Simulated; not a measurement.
## YCu: levels along high-symmetry lines

```
CELL_PARAMETERS angstrom
3.45812 0.00000 0.00000
0.00000 3.45812 0.00000
0.00000 0.00000 3.45812
ATOMIC_POSITIONS crystal
Y 0.00000 0.00000 0.00000
Cu 0.50000 0.50000 0.50000
```

Atoms are numbered in the order listed.

Structure from Materials Project entry mp-712 (possibly hypothetical), not relaxed further.

All numbers below come from DFT, r2SCAN, all-electron LAPW, scalar-relativistic.

The runs use a Γ-centred 11×11×11 k mesh, Fermi–Dirac smearing of 0.03 eV, basis error target 1 meV/atom, no spin polarisation.

Points in fractions of the reciprocal vectors of this cell: Γ (0, 0, 0), X (0, 0.5, 0), M (0.5, 0.5, 0), R (0.5, 0.5, 0.5). The path joins them by straight lines in the order Γ–X–M–Γ–R–X–R–M; legs that retrace an earlier one aren't tabulated. Energies are in eV from the Fermi level.

Is there a gap?

none: bands cross the Fermi level, a metal.

List the levels between -8 and 2.5 eV at the symmetry points.


Γ: -6.88, -3.78 (×2), -3.00 (×3), 0.66 (×2)
X: -3.98, -3.38, -3.19, -3.07 (×2), -2.93, -2.21, 0.59, 1.91 (×2)
M: -4.42, -3.75, -3.30 (×2), -2.71, -2.16, 0.48 (×2), 1.14
R: -3.27 (×3), -2.69 (×2), -1.82 (×3), 1.68

The run behind this (2 atoms in its input) needed 19 s (wall time) on one thread (processor not recorded). The program was a development build.
